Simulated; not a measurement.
A plane-wave DFT run (scalar-relativistic PAW potentials unless the input names others): input and command.

```yaml
crystal:
  lattice:
    - [2.8564381771, 1.6491653505, 5.0334111406]
    - [-2.8564381771, 1.6491653505, 5.0334111406]
    - [0.0, -3.2983307009, 5.0334111406]
  atoms:
    - { symbol: Xx, position: [0.851487648, 0.851637849, 0.8518534236] }
    - { symbol: Sc, position: [0.148512352, 0.148362151, 0.1481465764] }
    - { symbol: Bi, position: [0.6379956049, 0.6384092626, 0.6382797295] }
    - { symbol: Bi, position: [0.3620043951, 0.3615907374, 0.3617202705] }
    - { symbol: O, position: [0.9870502362, 0.150838193, 0.5629255726] }
    - { symbol: O, position: [0.4388384253, 0.0327917659, 0.797485335] }
    - { symbol: O, position: [0.7426928323, 0.4644223611, 0.0123761335] }
    - { symbol: O, position: [0.2573071677, 0.5355776389, 0.9876238665] }
    - { symbol: O, position: [0.5611615747, 0.9672082341, 0.202514665] }
    - { symbol: O, position: [0.0129497638, 0.849161807, 0.4370744274] }
basis:
  ecutwfc: 420
kpoints:
  mp_grid: { grid: [6, 6, 6] }
hamiltonian:
  xc: pbe
scf:
  occupations: { method: gaussian, width: 0.05 }
  max_iter: 60
output:
  forces: true
  eigenvalues: true
  stress: true
```

```bash
dft run input.yaml --threads 2 --pin off --max-ram 5120MiB --backend cpu --events-out ev --progress --plain --runs-dir out
```

What is wrong with this input?

The program refuses it, because of an unknown element (crystal.atoms[0].symbol: "Sc" → "Xx"). With the sound run's settings it is accepted.

Abridged log:
```
Error: YAML parse error: error: line 7 column 17: `Xx` is not an element symbol (H … Og, case-exact)
 --> <input>:7:17
  |
5 |     - [0.0, -3.2983307009, 5.0334111406]
6 |   atoms:
7 |     - { symbol: Xx, position: [0.851487648, 0.851637849, 0.8518534236] }
  |                 ^ `Xx` is not an element symbol (H … Og, case-exact)
8 |     - { symbol: Sc, position: [0.148512352, 0.148362151, 0.1481465764] }
9 |     - { symbol: Bi, position: [0.6379956049, 0.6384092626, 0.6382797295] }
  |
```